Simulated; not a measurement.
**LiB13C2: ¹¹B NMR of the central transition**

Cell: a computed structure from the Materials Project (it need not be an observed phase).

Space group Imma (No. 74); a = 5.6650, b = 10.8087, c = 8.0280 Å.

| site | Wyckoff | site symmetry | x | y | z |
| --- | --- | --- | --- | --- | --- |
| Li | 4e | mm2 | 0.5000 | 0.7500 | 0.8022 |
| B3 | 8h | m.. | 0.0000 | 0.1667 | 0.0128 |
| B4 | 16j | 1 | 0.2531 | 0.0718 | 0.9490 |
| B7 | 16j | 1 | 0.3396 | 0.0689 | 0.3411 |
| B13 | 8h | m.. | 0.0000 | 0.9261 | 0.1777 |
| B18 | 4e | mm2 | 0.5000 | 0.7500 | 0.1359 |
| C | 8h | m.. | 0.0000 | 0.6195 | 0.3709 |

One atom of each set is listed; the run and its k-mesh use a cell of 32 atoms with edges of 7.30, 7.30, 7.30 Å.

Level of theory: DFT, PBE, plane waves and PAW, scalar-relativistic, 420 eV cutoff, Γ-centred 7×7×7 k-points, Fermi–Dirac smearing 0.05 eV.

¹¹B has I = 3/2 and Q = 40.59 mb (Pyykkö 2018); at 7.05 T its Larmor frequency is ν₀ = 96.3 MHz. Only the quadrupole interaction is simulated: positions count from each site's isotropic chemical shift, and J coupling is left out, as are shift anisotropy and dipolar coupling, which fast spinning averages.

Problem. Give C_Q, η, the quadrupolar product P_Q = |C_Q|(1 + η²/3)^½, the second-order isotropic shift and the breadth of the pattern (fast magic-angle spinning) for each B site.

Solution. 

```
site                                             first shell  C_Q (MHz)     η  P_Q (MHz)  δ_QIS (ppm)  breadth (kHz)
  B3            6 B at 1.80–1.84 Å; also 3 Li at 2.49–3.32 Å     -0.923  0.11      0.925        -2.30          0.491
  B4  1 C at 1.62 Å, 5 B at 1.75–1.84 Å; also 1 Li at 3.11 Å      0.598  0.28      0.606       -0.988          0.218
  B7            6 B at 1.77–1.83 Å; also 2 Li at 2.45–2.76 Å     -0.725  0.67      0.778        -1.63          0.362
 B13                       1 C at 1.63 Å, 5 B at 1.76–1.83 Å      0.517  0.36      0.527       -0.749          0.166
 B18          2 C at 1.41 Å, angle 176°; also 1 Li at 2.68 Å      -5.57  0.09       5.58        -84.0           17.8
```

δ_QIS = −(ν_Q²/30ν₀²)[I(I+1) − 3/4](1 + η²/3) × 10⁶ ppm with ν_Q = 3|C_Q|/[2I(2I−1)]; it falls as 1/B₀² in ppm, and the breadth as 1/B₀ in kHz.

The broadest static pattern spans 45 kHz. The table holds for spinning faster than that; slower spinning leaves sidebands.

At B18 V_zz points along the line of its two bonds (within 1°).

The largest force is 0.3 eV/Å, so the atoms aren't at the calculated equilibrium and relaxing them would move these values.

A run of the calculation behind this (32 atoms in its input) took 74 s on one thread of Intel Xeon 6975P-C (Granite Rapids). The command was `dft run input.yaml --threads 1 --pin off --max-ram 2560MiB --backend cpu --events-out ev --progress --plain --runs-dir out`. The host was shared, so the time is rough. The program was a development build.
